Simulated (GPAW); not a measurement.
Write an ASE script for GPAW 26.7.0 that does the following.

```
Task                : equation of state
Functional          : LDA
Potentials or basis : the program's PAW data sets (release 1.2.1) made for this functional
Cutoff              : 600 eV
Basis               : pw
k mesh              : 7 × 7 × 7
Occupations         : fermi-dirac, width 0.05 eV
Spin                : collinear spin, ferromagnetic start
Starting moments    : [0.0, 3.0, 3.0, 3.0] μB
Maxiter             : 150
Eos scales          : [0.94, 0.96, 0.98, 1.0, 1.02, 1.04, 1.06]
```

Crystal: Fe3Ge.

```
Ge Fe
1.0
     0.00000    2.87559    2.87559
     2.87559    0.00000    2.87559
     2.87559    2.87559    0.00000
Ge Fe
1 3
Direct
  0.00000 0.00000 0.00000
  0.75000 0.75000 0.75000
  0.25000 0.25000 0.25000
  0.50000 0.50000 0.50000
```

The cell comes from a database or a generator and needn't be the stable form of this composition.

One way to write it, as run:

run.py

```python
from ase import Atoms
from ase.eos import EquationOfState
from ase.io import Trajectory
from ase.units import GPa
from gpaw import GPAW, PW

atoms = Atoms(['Ge', 'Fe', 'Fe', 'Fe'],
              cell=[[0.0, 2.8755854299, 2.8755854299],
                    [2.8755854299, 0.0, 2.8755854299],
                    [2.8755854299, 2.8755854299, 0.0]],
              scaled_positions=[[0.0, 0.0, 0.0],
                                [0.75, 0.75, 0.75],
                                [0.25, 0.25, 0.25],
                                [0.5, 0.5, 0.5]],
              pbc=True)
atoms.set_initial_magnetic_moments([0.0, 3.0, 3.0, 3.0])

traj = Trajectory('eos.traj', 'w')
volumes, energies = [], []
for x in [0.94, 0.96, 0.98, 1.0, 1.02, 1.04, 1.06]:
    a = atoms.copy()
    a.set_cell(atoms.cell * x**(1 / 3), scale_atoms=True)
    calc = GPAW(mode=PW(600),
                xc='LDA',
                kpts={'size': (7, 7, 7), 'gamma': True},
                occupations={'name': 'fermi-dirac', 'width': 0.05},
                nbands=30,
                convergence={'density': 1e-05, 'energy': 1e-05},
                maxiter=150,
                txt=f'eos-{x:.2f}.txt')
    a.calc = calc
    energies.append(a.get_potential_energy(force_consistent=True))
    volumes.append(a.get_volume())
    p = -a.get_stress()[:3].mean() / GPa
    calc.write(f'eos-{x:.2f}.gpw')
    traj.write(a)
    print(f'{x:.2f} {volumes[-1]:10.4f} A^3 {energies[-1]:14.6f} eV {p:9.3f} GPa', flush=True)

v0, e0, B = EquationOfState(volumes, energies, eos='birchmurnaghan').fit()
print(f'V0 = {v0:.4f} A^3, E0 = {e0:.6f} eV, B0 = {B / GPa:.2f} GPa')
```

Potentials or basis: the program's PAW data sets (release 1.2.1) made for this functional, pw.

Run with:

```console
$ OMP_NUM_THREADS=1 python run.py
```

Results of the run:

| Quantity | Value |
| --- | --- |
| Equilibrium volume | 10.94 Å³/atom (rough: see the caveat) |
| Bulk modulus | 310 GPa (rough) |

Caveat: the fit is doubtful: noisy points or a state that changes with volume; the minimum lies near or beyond the end of the volumes run.

Wall time 9.7 min on 1 thread of Arm Neoverse V1, with other jobs on the host, peak memory 0.34 GiB.
